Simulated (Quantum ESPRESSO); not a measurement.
## PtAu: equation of state with PBEsol

The system is PtAu.

```xyz
2
Lattice="2.7991 0.0000 0.0000 -1.3996 2.4241 0.0000 0.0000 0.0000 4.8373" Properties=species:S:1:pos:R:3 pbc="T T T"
Au    0.0000    0.0000    2.4187
Pt    1.3996    0.8080    0.0000
```

The cell comes from a database or a generator and needn't be the stable form of this composition.

```yaml
Program: Quantum ESPRESSO 7.5
Task: equation of state
Functional: PBEsol
Potentials_or_basis: GBRV 1.5 PBEsol
Cutoff: 612 eV
Density_cutoff: 4898 eV
k_mesh: 11 × 11 × 6
Occupations: fermi-dirac, width 0.05 eV
Spin: no spin polarisation
Mixing_beta: 0.5
Most_SCF_iterations: 120
SCF_threshold: 4e-10 Ry
```

| Quantity | Value |
| --- | --- |
| Equilibrium volume | 15.99 Å³/atom |
| Bulk modulus at fixed shape and positions | 227 GPa |
| Pressure derivative of the bulk modulus | 5.5 |

Energy against volume, from the lowest point:
| volume (Å³/atom) | energy (meV/atom) |
| --- | --- |
| 15.427 | 14.81 |
| 15.755 | 2.16 |
| 16.084 | 0.00 |
| 16.412 | 7.03 |
| 16.740 | 22.09 |
| 17.068 | 44.18 |
| 17.396 | 72.35 |

All runs of the series together: 66 s on 2 threads of AMD EPYC 9R45 96-Core Processor (Zen 5), with other jobs on the host.

Caveat: the cell was scaled at fixed shape and fractional positions, which overstates the stiffness of a crystal with free parameters, most of all of layers and chains. The run has no spin-orbit coupling, so splittings on Au, Pt are missing.
